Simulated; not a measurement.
**Formation energy of TlBi₂**

The computed numbers are results of PBE with spin–orbit coupling (two-component spinors) in a plane-wave PAW code at 420 eV, 8×8×10 k-mesh, Gaussian smearing of 0.05 eV; PAW files: the program's generated set soft_2.

The chain of runs began from a structure of the Materials Project database, expanded in volume; all values here are this work's own. Such entries can be computed or ordered models and not known phases.

Symmetry: P6/mmm, No. 191, hexagonal system. Conventional cell: a = 5.821 Å, b = 5.821 Å, c = 3.427 Å, α = 90.00°, β = 90.00°, γ = 120.00°. Bi (site symmetry -6m2) is surrounded by 5 Bi at 3.36 to 3.43 Å and 6 Tl at 3.77 Å. Tl (site symmetry 6/mmm) has 2 Tl at 3.43 Å and 12 Bi at 3.77 Å as nearest neighbours. (Neighbours are counted to 15 % beyond the shortest distance.)

The elements were computed in their standard states with the same datasets, cutoff and functional. Absolute energies hang on the potentials; compare differences alone.

Energy of the relaxed cell (3 atoms, smearing extrapolated to zero): -36356.883 eV. Elements, in eV/atom: Bi -12438.442, Tl -11479.966.

Problem. What is the formation energy?

Solution. [-36356.883 − (2 × -12438.442 + 1 × -11479.966)] / 3 = -0.01 eV/atom, or -1 kJ per mole of atoms.

The value is for 0 K, without zero-point energy. A negative value shows stability against the elements alone, not against other compounds or structures.

The calculation's cell holds 43 valence electrons, an odd number. Without magnetic order each Kramers pair of bands takes two, so one stays part-filled and the crystal must be a metal.

Timing: the run behind this (3 atoms in its input, 3 SCF iterations) took 1.9 min (wall time) on 4 threads of Arm Neoverse V2, with a peak memory of 1.7 GiB. Command: `dft run input.yaml --threads 4 --pin off --max-ram 7168MiB --backend cpu --events-out ev --progress --plain --runs-dir out`. The host was shared with other jobs. The program was a development build.
